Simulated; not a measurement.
A run of the program is set up as follows.

File input.yaml:

```yaml
crystal:
  lattice:
    - [3.0872933698, 0.0, 0.0]
    - [-1.5436466849, 2.6736744872, 0.0]
    - [0.0, 0.0, 12.91561085]
  atoms:
    - { symbol: Ge, position: [0.3333333333, 0.6666666667, 0.75] }
    - { symbol: Ge, position: [0.6666666667, 0.3333333333, 0.25] }
    - { symbol: Ti, position: [0.6666666667, 0.3333333333, 0.91065908] }
    - { symbol: Ti, position: [0.3333333333, 0.6666666667, 0.08934092] }
    - { symbol: Ti, position: [0.3333333333, 0.6666666667, 0.41065908] }
    - { symbol: Ti, position: [0.6666666667, 0.3333333333, 0.58934092] }
    - { symbol: C, position: [0.0, 0.0, 0.0] }
    - { symbol: C, position: [0.0, 0.0, 0.5] }
hamiltonian:
  xc: pbesol
  pseudopotentials: { kind: paw }
kpoints:
  mp_grid: { grid: [10, 10, 2] }
scf:
  occupations: { method: fermi_dirac, width: 0.05 }
output:
  forces: true
  stress: true
  eigenvalues: true
relax:
  f_tol: 0.01
  max_steps: 40
  cell: { stress_tol: 0.05 }
```

Potentials or basis: built-in PAW.

Launch:

```console
$ dft run input.yaml --threads 4 --pin off --max-ram 11264MiB --backend cpu --events-out ev --progress --plain --runs-dir out
```

Predict the band gap on the k mesh.

none (metal or under the smearing width).

Predict the relaxed cell.

a = 3.053 Å, b = 3.053 Å, c = 12.905 Å, α = 90.00°, β = 90.00°, γ = 120.00°.

What does it give for the space group after relaxing (to 0.05 Å)?

P6_3/mmc (No. 194).

Estimate the relaxed volume.

13.02 Å³/atom.

Step by step:
```tsv
step	energy change (eV)	largest force (eV/Å)	volume (Å³)
1	0.0000	0.2724	106.61
2	-0.0363	0.1961	103.54
3	-0.0426	0.0200	104.11
4	-0.0427	0.0007	104.14
5	-0.0411	0.0007	104.14
```

Caveat: the plane-wave basis is chosen anew once the cell has moved, so the energies of steps on either side of that aren't comparable; the PAW data sets come from PBE, with cores solved anew for the run's functional, which leaves a small shift of forces and pressure.

The PBEsol cell relaxation behind this (8 atoms in its input) needed 12 s on 4 threads of AMD EPYC 7R43 (Zen 3), with a peak memory of 0.61 GiB. The host was shared, so the time is rough. The program was a development build.
